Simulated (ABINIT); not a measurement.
Li2Se:

```
CELL_PARAMETERS angstrom
0.00000 3.00250 3.00250
3.00250 0.00000 3.00250
3.00250 3.00250 0.00000
ATOMIC_POSITIONS crystal
Se 0.00000 0.00000 0.00000
Li 0.75000 0.75000 0.75000
Li 0.25000 0.25000 0.25000
```

Base run:

| Quantity | Value |
| --- | --- |
| Program | ABINIT 10.8.3 (patched build) |
| Functional | PBE |
| Potentials or basis | JTH PAW PBE v2.0 |
| Cutoff | 408 eV |
| k mesh | 8 × 8 × 8 |
| Occupations | fermi-dirac, width 0.05 eV |
| Spin | no spin polarisation |

Its results: band gap on the k mesh 2.97 eV, indirect (least direct gap 3.38 eV); pressure 0.1 GPa.

Task: The run is repeated on the same cell with these changes: functional from PBE to PBEsol; potentials or basis from JTH PAW PBE v2.0 to PseudoDojo NC SR PBEsol v0.4.1 standard; cutoff from 408 eV to 1170 eV; valence electrons from 12 to 22. What comes out?

Result: Band gap on the k mesh 2.84 eV, indirect (least direct gap 3.23 eV); pressure -1.0 GPa.

Not every run made on this cell is shown here.

Wall times with 3 atoms in the input: PBE single point, 12 s on one thread of Arm Neoverse V1; PBEsol band structure, 75 s on 4 MPI ranks of AMD EPYC 7R43 (Zen 3). This isn't a like-for-like benchmark. The hosts were shared, so the times are rough.
